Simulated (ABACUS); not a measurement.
Crystal: NbIr.

```
Ir Nb
1.0
     2.85035    0.00000    0.00000
     0.00000    2.85035    0.00000
     0.00000    0.00000    3.86100
Ir Nb
1 1
Cartesian
  0.0000 0.0000 0.0000
  1.4252 1.4252 1.9305
```

```yaml
Program: ABACUS 3.10.1
Task: single point
Functional: PBE
Potentials_or_basis: PseudoDojo NC SR 0.4.1 PBE standard
Cutoff: 1361 eV
Density_cutoff: 5442 eV
Basis: DZP LCAO (the cutoffs set its grid)
k_mesh: 9 × 9 × 7
Occupations: fermi-dirac, width 0.05 eV
Spin: no spin polarisation
```

On this cell: pressure 7.1 GPa; largest force under 0.003 eV/Å; band gap on the k mesh none (metal or under the smearing width).

The same run follows on a disturbed copy (atoms moved at random, drawn with an rms of 0.05 Å):

```
Ir Nb
1.0
     2.85035    0.00000    0.00000
     0.00000    2.85035    0.00000
     0.00000    0.00000    3.86100
Ir Nb
1 1
Direct
  0.00211 0.99702 0.99892
  0.50037 0.51114 0.49203
```

Task: What does the disturbed cell give?

Result: The energy (extrapolated to zero smearing) moves by +4.0 meV/atom; pressure 7.3 GPa; largest force 0.347 eV/Å; band gap on the k mesh none (metal or under the smearing width).

Forces on the atoms (eV/Å):
```
Ir  -0.026  0.211 -0.274
Nb   0.026 -0.211  0.274
```

Stress tensor (GPa, compression positive):
```
 6.53  0.00  0.02
 0.00  6.48 -0.19
 0.02 -0.19  8.74
```

Caveats: the atomic orbitals were generated for these runs and aren't a published set; the basis of atomic orbitals isn't converged, which shifts pressures, moduli and gaps.

Cost: of two timed runs behind this (PBE single point; inputs of 2 atoms), the shorter needed 10 s of wall time and the longer 19 s, on 4 MPI ranks of Intel Xeon Platinum 8488C (Sapphire Rapids). Launch command: `OMP_NUM_THREADS=1 mpirun -np 4 abacus > log`. The hosts were shared with other jobs, which can slow a run.
